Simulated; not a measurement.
**MnRh: the effect of functional**

Crystal: MnRh.

```xyz
2
Lattice="2.7973 0.0000 0.0000 0.0000 2.7973 0.0000 0.0000 0.0000 3.5836" Properties=species:S:1:pos:R:3 pbc="T T T"
Rh    1.3987    1.3987    1.7918
Mn    0.0000    0.0000    0.0000
```

The cell isn't the ideal one: volume scaled by 1.02.

Alike in all runs:

- Program: an electronic-structure code
- Task: single point
- Potentials or basis: built-in PAW
- k mesh: 10 × 10 × 8
- Occupations: fermi-dirac, width 0.05 eV
- Spin: collinear spin, ferromagnetic start
- Starting moments: [0.6, 4.0] μB

```csv
functional,cutoff,pressure (GPa),moment (μB)
LDA,420 eV (not typed: the program's choice for these potentials),-19.0,3.24
PBEsol,420 eV (not typed: the program's choice for these potentials),-11.4,3.39
r2SCAN,500 eV (not typed: the program's choice for these potentials),?,?
```

Question: What does the run with functional r2SCAN give?

Answer: Pressure 0.5 GPa; moment 4.03 μB.

Caveats: the PAW data sets come from PBE, with cores solved anew for the run's functional, which leaves a small shift of forces and pressure; the magnetic or orbital state may not be the lowest (some runs).

Wall times with 2 atoms in the input: PBEsol single point, 11 s; LDA single point, 12 s; r2SCAN single point, 26 s. They ran on one thread of Intel Xeon at 2.3 GHz. This isn't a like-for-like benchmark. The hosts were shared with other jobs. The program was a development build.
